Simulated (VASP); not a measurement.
# GeSe (Fm-3m) in VASP: single point with LDA

Aim: the single point of GeSe with LDA.

Program: VASP 6.6.1. These are calculated values, not measurements. Logs are shortened: lines on timing, memory, paths and dates and some standing lists are left out, and cuts for length are marked.

## Step 1: The crystal as given

Symmetry: Fm-3m, No. 225, cubic system. The conventional cell has a = 5.617 Å, b = 5.617 Å, c = 5.617 Å, α = 90.00°, β = 90.00°, γ = 90.00°. Ge (site symmetry m-3m) is surrounded by 6 Se at 2.81 Å. Se (site symmetry m-3m) has 6 Ge at 2.81 Å as nearest neighbours.

Measurements of this composition are mostly on another form, of space group No. 62.

## Step 2: Single point, LDA

INCAR reads:

```
SYSTEM = GeSe
PREC = Accurate
ENCUT = 520
EDIFF = 1E-6
ISMEAR = 1
SIGMA = 0.1
LREAL = .False.
LASPH = .True.
NELM = 100
ALGO = Normal
ISIF = 2
LWAVE = .False.
LCHARG = .True.
LELF = .True.
LVHAR = .True.
NBANDS = 17
```

KPOINTS reads:

```
Automatic mesh
0
Gamma
  5 5 5
  0 0 0
```

POSCAR reads:

```
GeSe
1.0
    0.0000000000      2.8084500000      2.8084500000
    2.8084500000      0.0000000000      2.8084500000
    2.8084500000      2.8084500000      0.0000000000
Ge Se
1 1
Direct
    0.0000000000      0.0000000000      0.0000000000
    0.5000000000      0.5000000000      0.5000000000
```

Potentials or basis: VASP PAW LDA potentials, release 64 (Ge_d, Se).

On the command line:

```
cat potpaw_LDA.64/Ge_d/POTCAR potpaw_LDA.64/Se/POTCAR > POTCAR
mpirun -np 1 vasp_std > vasp.out
```

OUTCAR:

```text
SYSTEM = GeSe
   PREC = Accurate
   ENCUT = 520
   EDIFF = 1E-6
   ISMEAR = 1
   LREAL = .False.
   LASPH = .True.
   NELM = 100
   ISIF = 2

 ion  position               nearest neighbor table
   1  0.000  0.000  0.000-   2 2.81   2 2.81   2 2.81   2 2.81   2 2.81   2 2.81
   2  0.500  0.500  0.500-   1 2.81   1 2.81   1 2.81   1 2.81   1 2.81   1 2.81

  LATTYP: Found a face centered cubic cell.
 ALAT       =     5.6169000000

  Lattice vectors:

 A1 = (   0.0000000000,   2.8084500000,   2.8084500000)
 A2 = (   2.8084500000,   0.0000000000,   2.8084500000)
 A3 = (   2.8084500000,   2.8084500000,   0.0000000000)

Analysis of symmetry for initial positions (statically):
=====================================================================
 Subroutine PRICEL returns:
 Original cell was already a primitive cell.

 Routine SETGRP: Setting up the symmetry group for a
 face centered cubic supercell.

 Subroutine GETGRP returns: Found 48 space group operations
 (whereof 48 operations were pure point group operations)
 out of a pool of 48 trial point group operations.

The static configuration has the point symmetry O_h .

Analysis of symmetry for dynamics (positions and initial velocities):
=====================================================================
 Subroutine PRICEL returns:
 Original cell was already a primitive cell.

 Routine SETGRP: Setting up the symmetry group for a
 face centered cubic supercell.

 Subroutine GETGRP returns: Found 48 space group operations
 (whereof 48 operations were pure point group operations)
 out of a pool of 48 trial point group operations.

The dynamic configuration has the point symmetry O_h .

 Subroutine INISYM returns: Found 48 space group operations
 (whereof 48 operations are pure point group operations),
 and found     1 'primitive' translations

----------------------------------------------------------------------------------------

                                     Primitive cell

  volume of cell :      44.3027

  direct lattice vectors                    reciprocal lattice vectors
     0.000000000  2.808450000  2.808450000    -0.178034147  0.178034147  0.178034147
     2.808450000  0.000000000  2.808450000     0.178034147 -0.178034147  0.178034147
     2.808450000  2.808450000  0.000000000     0.178034147  0.178034147 -0.178034147

  length of vectors
     3.971748079  3.971748079  3.971748079     0.308364188  0.308364188  0.308364188

  position of ions in fractional coordinates (direct lattice)
     0.000000000  0.000000000  0.000000000
     0.500000000  0.500000000  0.500000000

  ion indices of the primitive-cell ions
[... 62 lines left out ...]
   EDIFFG = 0.1E-04   stopping-criterion for IOM
   NSW    =      0    number of steps for IOM
   IBRION =     -1    ionic relax: 0-MD 1-quasi-New 2-CG
   NFREE  =      0    steps in history (QN), initial steepest desc. (CG)
   ISIF   =      2    stress and relaxation
   ISYM   =      2    0-nonsym 1-usesym 2-fastsym
   POTIM  = 0.5000    time-step for ionic-motion
   TEBEG  =    0.0;   TEEND  =   0.0 temperature during run
   PSTRESS=    0.0 pullay stress
   NELECT =      20.0000    total number of electrons
   NUPDOWN=      -1.0000    fix difference up-down
   EMIN   =  10.00;   EMAX   =-10.00  energy-range for DOS
   EFERMI =   0.00;   METHOD = LEGACY
   ISMEAR =     1;   SIGMA  =   0.10  broadening in eV -4-tet -1-fermi 0-gaus
   EFERMI_NEDOS =   21; number of points for ismear=-14 and -15
   IALGO  =     38    algorithm
   IMIX   =      4    mixing-type and parameters
     AMIX     =   0.40;   BMIX     =  1.00
     AMIX_MAG =   1.60;   BMIX_MAG =  1.00
  volume/ion in A,a.u.               =      22.15       149.48
  Fermi-wavevector in a.u.,A,eV,Ry     =   1.255861  2.373233 21.458919  1.577186
  Thomas-Fermi vector in A             =   2.389597
   LORBIT       =      0    0 simple, 1 ext, 2 COOP (PROOUT), +10 PAW based schemes
   GGA     = CA    functional components
   LHFCALC =     F    Hartree Fock is set to
   AEXX    =    0.0000 exact exchange contribution
   IVDW    =     0    specifies the selected vdW correction
   LEPSILON=     F    determine dielectric tensor
   LRPA    =     F    only Hartree local field effects (RPA)
 non-spin polarized calculation
 Methfessel and Paxton  Order N= 1 SIGMA  =   0.10
  energy-cutoff  :      520.00
  volume of cell :       44.30
 maximum number of plane-waves:      1243
 NGX is ok and might be reduce to    30
   NGX = 15   NGY = 15   NGZ = 15

 number of electron      20.0000018 magnetization

 Free energy of the ion-electron system (eV)
  ---------------------------------------------------
  ext. energy  EPLUGINS =         0.00000000
  ---------------------------------------------------
  free energy    TOTEN  =        -9.80957143 eV

  energy without entropy =       -9.81038278  energy(sigma->0) =       -9.80984188

 E-fermi :   4.8153     XC(G=0): -10.4310

 val. band max:        4.7355666290   @ k =  -0.2000   0.2000   0.0000
 cond. band min:       5.7584535052   @ k =  -0.2000   0.2000   0.0000
 fundamental gap:      1.0228868762
 Fermi energy:         4.8153042063

 k-point     1 :       0.0000    0.0000    0.0000
  band No.  band energies     occupation
      1     -20.1265      2.00000
      2     -20.1265      2.00000
      3     -20.1220      2.00000
      4     -20.1220      2.00000
      5     -20.1220      2.00000
      6      -9.8057      2.00000
[... 177 lines left out ...]
      4     -20.1183      2.00000
      5     -20.1157      2.00000
      6      -8.0557      2.00000
[... 9 lines left out ...]
     16      17.1346      0.00000
     17      17.4975      0.00000

------------------------ aborting loop because EDIFF is reached ----------------------------------------

  FORCE on cell =-STRESS in cart. coord.  units (eV):
  Direction    XX          YY          ZZ          XY          YZ          ZX
  --------------------------------------------------------------------------------------
  -------------------------------------------------------------------------------------
  Total       -0.9085829     -0.9085829     -0.9085829      0.0000000      0.0000000      0.0000000
  in kB      -32.8582977    -32.8582977    -32.8582977      0.0000000      0.0000000      0.0000000
  external PRESSURE =     -32.8582977 kB  Pullay stress =       0.0000000 kB

 VOLUME and BASIS-vectors are now :
 -----------------------------------------------------------------------------
  energy-cutoff  :      520.00
  volume of cell :       44.30
      direct lattice vectors                 reciprocal lattice vectors
     0.000000000  2.808450000  2.808450000    -0.178034147  0.178034147  0.178034147
     2.808450000  0.000000000  2.808450000     0.178034147 -0.178034147  0.178034147
     2.808450000  2.808450000  0.000000000     0.178034147  0.178034147 -0.178034147

 POSITION                                       TOTAL-FORCE (eV/Angst)
 -----------------------------------------------------------------------------------
      0.00000      0.00000      0.00000         0.000000      0.000000      0.000000
      2.80845      2.80845      2.80845        -0.000000     -0.000000     -0.000000
 -----------------------------------------------------------------------------------
    total drift:                               -0.000000      0.000000      0.000000

  FREE ENERGIE OF THE ION-ELECTRON SYSTEM (eV)
  ---------------------------------------------------
  free  energy   TOTEN  =        -9.8095714296 eV

  energy  without entropy=       -9.8103827789  energy(sigma->0) =       -9.80984188
```

OSZICAR:

```text
N       E                     dE             d eps       ncg     rms          rms(c)
DAV:   1     0.111212975940E+03    0.11121E+03   -0.10047E+04   367   0.244E+03
DAV:   2     0.372203603953E+01   -0.10749E+03   -0.10263E+03   380   0.423E+02
DAV:   3    -0.958688120878E+01   -0.13309E+02   -0.13234E+02   408   0.981E+01
DAV:   4    -0.990725906049E+01   -0.32038E+00   -0.32013E+00   407   0.154E+01
DAV:   5    -0.991148919734E+01   -0.42301E-02   -0.42298E-02   418   0.210E+00    0.334E+00
DAV:   6    -0.981365769509E+01    0.97832E-01   -0.24811E-01   515   0.330E+00    0.203E+00
DAV:   7    -0.981031947992E+01    0.33382E-02   -0.34017E-02   366   0.901E-01    0.924E-01
DAV:   8    -0.980963653199E+01    0.68295E-03   -0.37379E-03   452   0.683E-01    0.604E-02
DAV:   9    -0.980957099145E+01    0.65541E-04   -0.51702E-04   508   0.247E-01    0.334E-02
DAV:  10    -0.980957204372E+01   -0.10523E-05   -0.39430E-05   381   0.428E-02    0.810E-03
DAV:  11    -0.980957142965E+01    0.61408E-06   -0.50840E-06   462   0.305E-02
   1 F= -.98095714E+01 E0= -.98098419E+01  d E =0.811349E-03
```

stdout:

```text
POSCAR found type information on POSCAR GeSe
 POSCAR found :  2 types and       2 ions
 scaLAPACK will be used
 LDA part: xc-table for (Slater(with rela. corr.)+CA(PZ))
 , standard interpolation
 POSCAR, INCAR and KPOINTS ok, starting setup
 FFT: planning ... GRIDC
 FFT: planning ... GRID_SOFT
 FFT: planning ... GRID
 WAVECAR not read
 entering main loop
```

Run time: 4.8 s. Hardware: 1 thread of Intel Xeon 6975P-C (Granite Rapids), shared host; peak memory 0.14 GiB.

Results:

```yaml
Free_energy: -9.8096 eV
Pressure: -3.3 GPa
```

Caveat: this odd mesh misses L, where the gap lies, so gap, dielectric constants and Born charges aren't listed.
